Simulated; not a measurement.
A plane-wave DFT run (scalar-relativistic PAW potentials unless the input names others): input and command.

```yaml
crystal:
  lattice:
    - [4.9664144496, -0.0455078846, -0.1930099563]
    - [2.315524715, 4.462645783, -0.0796653593]
    - [1.4704267262, 0.3149398192, 6.1594335827]
  atoms:
    - { symbol: Mg, position: [0.9927296259, 0.9999758423, 0.9954693464] }
    - { symbol: Al, position: [0.3978376396, 0.3690155698, 0.7082735464] }
    - { symbol: Al, position: [0.5876184709, 0.6309633045, 0.2826589982] }
    - { symbol: H, position: [0.287343124, 0.1200708163, 0.8461629028] }
    - { symbol: H, position: [0.1251153103, 0.6837222649, 0.7979324271] }
    - { symbol: H, position: [0.7173139009, 0.2722828824, 0.7998058121] }
    - { symbol: H, position: [0.5687409911, 0.6848156662, 0.5322494399] }
    - { symbol: H, position: [0.4167478666, 0.3152401453, 0.4586555163] }
    - { symbol: H, position: [0.2681342373, 0.7277075502, 0.1911188317] }
    - { symbol: H, position: [0.8603575703, 0.3162827696, 0.192969039] }
    - { symbol: H, position: [0.6980662632, 0.8799201886, 0.1447081401] }
basis:
  ecutwfc: 420
kpoints:
  mp_grid: { grid: [6, 6, 4] }
hamiltonian:
  xc: pbe
  pseudopotentials: { kind: nc }
scf:
  occupations: { method: gaussian, width: 0.02 }
  max_iter: 100
output:
  forces: true
  eigenvalues: true
  stress: true
magnetization:
  spin_polarized: true
  spin_orbit: true
```

```bash
dft run input.yaml --threads 1 --pin off --max-ram 2560MiB --backend cpu --events-out ev --progress --plain --runs-dir out
```

Task: What will the program do with this input?

Result: The program refuses it, because of spin-orbit coupling on scalar files and without noncollinear: true (magnetization: not typed → {"spin_polarized": true, "spin_orbit": true}; hamiltonian.pseudopotentials: not typed → {"kind": "nc"}). Without those keys it is accepted.

Abridged log:
```
Error: 2 input errors — fix all and re-run
  1. inconsistent input (magnetization.spin_orbit, magnetization.noncollinear): true requires noncollinear: true — spin–orbit coupling acts on 2-spinor wavefunctions; set both flags
  2. inconsistent input (magnetization.spin_orbit, hamiltonian.pseudopotentials.kind): true requires a fully-relativistic hamiltonian.pseudopotentials.kind (nc_fr or paw_fr), or kind: all_electron without datasets and paw, which then solves Dirac's equation on LAPW. paw_fr resolves this project's PAW files (source: dft) by j as it reads them
```